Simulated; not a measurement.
# MgSe (Fm-3m): notebook

One crystal, MgSe, is run at these levels: PBE, LDA; tasks: single point, relaxation of cell and atoms.

Program: an electronic-structure code. These are calculated values, not measurements. Logs are shortened: lines on timing, memory, paths and dates and some standing lists are left out, and cuts for length are marked.

### Step 1. The crystal as given

Symmetry: Fm-3m, No. 225, cubic system. Conventional cell: a = 5.451 Å, b = 5.451 Å, c = 5.451 Å, α = 90.00°, β = 90.00°, γ = 90.00°. Se (site symmetry m-3m) is surrounded by 6 Mg at 2.73 Å. Around Mg (site symmetry m-3m) lie 6 Se at 2.73 Å.

### Step 2. Single point, PBE

Contents of input.yaml:

```yaml
crystal:
  lattice:
    - [0.0, 2.7255, 2.7255]
    - [2.7255, 0.0, 2.7255]
    - [2.7255, 2.7255, 0.0]
  atoms:
    - { symbol: Se, position: [0.5, 0.5, 0.5] }
    - { symbol: Mg, position: [0.0, 0.0, 0.0] }
hamiltonian:
  xc: pbe
  pseudopotentials: { kind: paw }
kpoints:
  mp_grid: { grid: [8, 8, 8] }
scf:
  occupations: { method: gaussian, width: 0.012 }
output:
  forces: true
  stress: true
  eigenvalues: true
  write_density: true
  write_potential: true
  elf: true
  volumetric_format: npy
```

Potentials or basis: built-in PAW.

Run with:

```
$ dft run input.yaml --threads 2 --pin off --max-ram 5632MiB --backend cpu --events-out ev --progress --plain --runs-dir out
```

Log:

```text
Warning: RAYON_NUM_THREADS=2 ignored (pool sized by the plan → 2); use --threads N
Engine: dft, aarch64-unknown-linux-gnu
Pseudopotentials: kind: paw
Pseudopotential: Se, paw, valence charge 16, recommended cutoff 420 eV (normal), Se.paw
Pseudopotential: Mg, paw, valence charge 10, recommended cutoff 420 eV (normal), Mg.paw
Functional definition: PBE
  parameter kappa = 0.804
  parameter beta = 0.06672455060314922
  exchange = pbe_x(kappa = kappa, mu = beta*pi^2/3)
  correlation = pbe_c(beta = beta)
Crystal: 2 atoms, lattice volume = 40.492 Å³
Basis set: ecut = 420 eV, 749 PW (Γ), exchange–correlation on 54×54×54 points (8 copies of the dense FFT grid, shifted against one another)
Bands: 17, of which v1, the nominal top of the filled ones, is band 13 counted from 1 (12 counted from 0)
Symmetry: 48 space group operations
Space group: Fm-3m (ITA 225), of the structure as read, at distance tolerance 3.4e-5 Å
k-points: 29 of 512
Non-local potential: Se, projectors of the file, l = 0: 2, l = 1: 2, l = 2: 3, l = 3: 1
Non-local potential: Mg, projectors of the file, l = 0: 3, l = 1: 2, l = 2: 1
PAW form: soft (Blöchl's): semilocal exchange-correlation on the pseudo side does not see the compensation charge
PAW one-centre angular grid: Se, 590 points (default); XC on 64 Gauss nodes
PAW one-centre angular grid: Mg, 110 points (default); XC on 64 Gauss nodes
Initial density: superposition of atomic densities (neutral atoms: chi_scale 0, normalization atom), corrected by the library's trained network
Initial wavefunctions: pseudopotential atomic-orbital guess
Functional: x = pbe(κ = 0.804, μ = 0.2195149727645171), c = pbe(β = 0.06672455060314922)
SCF iter   1: F=—  HF=-7395.355503 eV  |F-HF|=—  |Δ(HF+E_count)|=         —  Δρ=7.00e-4  dr2=2.16e-4  ethr=1.77e-3  ⟨swp⟩=6.0  Hψ=2404  notcnv=0
preconditioner: auto → none  [insulator: Δε(μ)=1.806 eV  Ē_g=11.274 eV  σ=0.012 eV  W_gap=1.00  n_scr=14 (ndim 8)  ℏωp=16.5 eV  f_vac=0.000  D(μ)=0.00/eV (n_scr^D=0)  ε∞_Penn≈3.1]
SCF iter   2: F=—  HF=-7395.355394 eV  |F-HF|=—  |Δ(HF+E_count)|=   1.09e-4  Δρ=5.45e-4  dr2=1.86e-4  ethr=8.30e-7  ⟨swp⟩=3.0  Hψ=1249  notcnv=0
SCF iter   3: F=—  HF=-7395.355375 eV  |F-HF|=—  |Δ(HF+E_count)|=   1.96e-5  Δρ=2.52e-4  dr2=2.83e-5  ethr=7.17e-7  ⟨swp⟩=2.0  Hψ=725  notcnv=0
SCF iter   4: F=—  HF=-7395.355377 eV  |F-HF|=—  |Δ(HF+E_count)|=   2.54e-6  Δρ=1.00e-4  dr2=4.68e-6  ethr=1.09e-7  ⟨swp⟩=2.0  Hψ=822  notcnv=0
SCF iter   5: F=—  HF=-7395.355376 eV  |F-HF|=—  |Δ(HF+E_count)|=   1.24e-6  Δρ=3.45e-5  dr2=6.48e-7  ethr=1.80e-8  ⟨swp⟩=2.0  Hψ=567  notcnv=0
SCF iter   6: F=-7395.355376 eV  HF=-7395.355376 eV  |F-HF|=5.22e-8  |Δ(HF+E_count)|=   2.44e-7  Δρ=9.52e-6  dr2=5.82e-8  ethr=3.85e-10  ⟨swp⟩=5.8  Hψ=2793  notcnv=0
SCF 1 converged in 6 iterations: F = -7395.355376 eV  dr2 = 5.82e-8
SCF converged after 6 iterations
Free energy (F): -7395.355376 eV
Harris-Foulkes:  -7395.355376 eV  (|F-HF|=5.22e-8)
Internal energy: -7395.355376 eV  (E = F + TS)
E sigma→0 (E₀):  -7395.355376 eV
Fermi energy:    8.677685 eV
--- Per-component energies (eV) ---
  E_band       = -700.572831
  E_kinetic    = 197.084476
  E_local      = -3822.652292  (includes V_loc(G=0)·N_el)
  E_nonlocal   = -501.526411
  E_hartree    = 1686.468223
  E_xc         = -134.856904
  E_vxc        = -137.824000  (∫ρ·V_xc dr)
  E_paw        = -2203.413982  (= ΣΔE_a)
  E_vpaw       = 191.419548  (= ΣTr[D̂ρ^β])
  E_aug_tail   = -0.000606  (compensation charges beyond the density's cutoff)
  E_ewald      = -2616.457878
  E_smearing   = -0.000000  (= −TS)
  E_closure    = -0.000000  (closes the sum)
  Σ components = -7395.355376   (vs F -7395.355376, Δ=0.00e0)
--- Forces (eV/Å), atoms counted from 1 ---
  atom   1  Se    -0.00000000     0.00000000     0.00000000
  atom   2  Mg    -0.00000000     0.00000000    -0.00000000
  max |Σ_I F_I| component: 1.25e-30 eV/Å
--- Stress (GPa, compression-positive) ---
        2.030420      -0.000000       0.000000
        0.000000       2.030420       0.000000
        0.000000      -0.000000       2.030420
  P = ⅓ Tr σ = 2.0304 GPa (20.304 kbar)
--- Band table (eV; the first three rows and the last of 29) ---
  k-point 0: bands = ["-67.5764", "-38.4359", "-38.4359", "-38.4297", "-38.4297", "-38.4297", "-34.3290", "-34.3290", "-34.3290", "-5.1805", "7.7653", "7.7653", "7.7653", "10.3728", "15.1899", "15.1899", "15.1899"]
  k-point 1: bands = ["-67.5764", "-38.4359", "-38.4359", "-38.4296", "-38.4296", "-38.4296", "-34.3295", "-34.3290", "-34.3290", "-5.0471", "6.5497", "7.6643", "7.6643", "11.3363", "14.8749", "15.4163", "15.4163"]
  k-point 2: bands = ["-67.5764", "-38.4360", "-38.4360", "-38.4296", "-38.4295", "-38.4295", "-34.3308", "-34.3291", "-34.3291", "-4.6898", "4.7555", "7.4456", "7.4456", "11.8988", "14.8564", "14.8564", "15.5442"]
  k-point 28: bands = ["-67.5762", "-38.4360", "-38.4359", "-38.4294", "-38.4294", "-38.4290", "-34.3312", "-34.3312", "-34.3301", "-3.7035", "4.4546", "4.4546", "5.2189", "12.3212", "14.7673", "15.3429", "15.3429"]
```

v_z.tsv:

```text
# z_ang	v_es[eV]	v_tot[eV]
# format = dft-planar-average/11
# xc	pbe
# density_cutoff_ev	1680
# datasets	Se=:simpson_from_first_knot:soft	Mg=:simpson_from_first_knot:soft
# lattice	0.000000000	2.725500000	2.725500000
# lattice	2.725500000	0.000000000	2.725500000
# lattice	2.725500000	2.725500000	0.000000000
# sites	2
# site	34	2.725500000	2.725500000	2.725500000
# site	12	0.000000000	0.000000000	0.000000000
0.000000	1.424479e0	-7.017226e0
0.142757	1.740642e0	-6.716765e0
0.285514	2.615138e0	-5.880959e0
0.428271	3.831263e0	-4.725989e0
0.571028	5.075380e0	-3.557598e0
0.713785	5.969533e0	-2.761069e0
[... 19 lines left out ...]
3.568925	2.615138e0	-5.880959e0
3.711682	1.740642e0	-6.716765e0
```

It took 1.1 s on 2 threads of Arm Neoverse V1, shared host; peak memory 0.23 GiB.

What came out:

* Free energy: -7395.3554 eV
* Pressure: 2.0 GPa
* Band gap on the k mesh: 1.82 eV, indirect (least direct gap 2.61 eV)

### Step 3. Relaxation of cell and atoms, LDA

Contents of input.yaml:

```yaml
crystal:
  lattice:
    - [0.0, 2.7255, 2.7255]
    - [2.7255, 0.0, 2.7255]
    - [2.7255, 2.7255, 0.0]
  atoms:
    - { symbol: Se, position: [0.5, 0.5, 0.5] }
    - { symbol: Mg, position: [0.0, 0.0, 0.0] }
hamiltonian:
  xc: lda
  pseudopotentials: { kind: paw }
kpoints:
  mp_grid: { grid: [8, 8, 8] }
scf:
  occupations: { method: fermi_dirac, width: 0.05 }
output:
  forces: true
  stress: true
  eigenvalues: true
relax:
  f_tol: 0.01
  max_steps: 40
  cell: { stress_tol: 0.05 }
```

Potentials or basis: built-in PAW.

Run with:

```
$ dft run input.yaml --threads 2 --pin off --max-ram 5632MiB --backend cpu --events-out ev --progress --plain --runs-dir out
```

Run time: 3.8 s. Hardware: 2 threads of Arm Neoverse V1, shared host; peak memory 0.25 GiB.

It converged, with:

* Free energy: -7287.4474 eV
* Relaxed volume: 19.60 Å³/atom
* Relaxed cell: a = 3.813 Å, b = 3.813 Å, c = 3.813 Å, α = 60.00°, β = 60.00°, γ = 60.00°
* Space group after relaxing (to 0.05 Å): Fm-3m (No. 225)
* Energy gained by relaxing: 4.5 meV/atom
* Ionic steps: 4
* Pressure after relaxing: 0.0 GPa
* Band gap on the k mesh: 1.72 eV, indirect (least direct gap 2.60 eV)

The path:
```
step  energy change (eV)  largest force (eV/Å)  volume (Å³)
   1              0.0000                0.0000        40.49
   2             -0.0087                0.0000        38.89
   3             -0.0091                0.0000        39.19
   4             -0.0090                0.0000        39.19
```

Final structure:
```
Se Mg
1.0
     0.00000    2.69607    2.69607
     2.69607    0.00000    2.69607
     2.69607    2.69607    0.00000
Se Mg
1 1
Direct
  0.50000 0.50000 0.50000
  0.00000 0.00000 0.00000
```

Levels at points of the mesh, in eV from the valence-band top:
```tsv
k point	band 10	band 11	band 12	band 13	band 14	band 15	band 16	band 17
(0.00, 0.00, 0.00)	-13.18	0.00	0.00	0.00	2.60	7.37	7.37	7.37
(0.00, 0.00, -0.50)	-11.98	-5.16	-0.62	-0.62	3.75	6.06	6.06	8.67
(0.00, -0.50, -0.50)	-11.65	-4.45	-1.87	-1.87	1.72	3.81	11.90	12.29
```

Caveat: the plane-wave basis is chosen anew once the cell has moved, so the energies of steps on either side of that aren't comparable; the PAW data sets come from PBE, with cores solved anew for the run's functional, which leaves a small shift of forces and pressure. A k mesh can miss the band edges.
